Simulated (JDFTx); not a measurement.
## BaO under changes of volume

One of the cells (20.797 Å³/atom); the others are scaled copies at fixed shape and fractional positions:

```
Ba O
1.0
     0.00000    2.75000    2.75000
     2.75000    0.00000    2.75000
     2.75000    2.75000    0.00000
Ba O
1 1
Direct
  0.00000 0.00000 0.00000
  0.50000 0.50000 0.50000
```

```yaml
Program: JDFTx 1.7.0 (patched build)
Functional: RPBE
Potentials_or_basis: PseudoDojo-SR-PBE-0.5-standard
Cutoff: 1143 eV
Density_cutoff: 9143 eV
k_mesh: 8 × 8 × 8
Occupations: fermi-dirac, width 0.05 eV
Spin: no spin polarisation
```

```csv
volume (Å³/atom),energy over the lowest point (meV/atom),pressure (GPa),gap on the mesh (eV)
19.549,?,?,?
19.965,58.03,8.9,1.98
20.381,37.64,6.9,2.06
20.797,22.08,5.1,2.13
21.213,10.90,3.5,2.19
21.629,3.67,2.1,2.25
22.045,0.00,0.8,2.31
```

**Question.** What does the run at 19.549 Å³/atom give?

**Answer.** Energy over the lowest point 83.91 meV/atom; pressure 11.1 GPa; gap on the mesh 1.89 eV.

Worked out: A Birch-Murnaghan fit of order 3 (a polynomial in V^(-2/3)) to the other rows has its minimum at 22.31 Å³/atom, just outside them, with B0 = V·E''(V) = 62 GPa and B' = 4.4. It gives 83.79 meV/atom at 19.549 Å³/atom, against the run's 83.91, and -dE/dV = 11.0 GPa, against 11.1. A straight line through the other rows of the gap, of slope 3.29 eV per unit of ln V (its deformation potential), extrapolates to 1.92 eV, against the run's 1.89.

Energies are extrapolated to zero smearing.

Caveats: the potentials were made for another functional, which shifts forces and pressure; spin-orbit coupling is left out, which moves the levels of the heavy elements.

A mesh can miss the band edges.

Timing: 7 timed runs behind this (RPBE equation of state; inputs of 2 atoms) took 7.7 to 8.2 min of wall time each (median 7.8 min), on one thread of Arm Neoverse N1. Launch command: `jdftx -c 1 -i BaO.in -o BaO.out`. The hosts were shared with other jobs, which can slow a run.
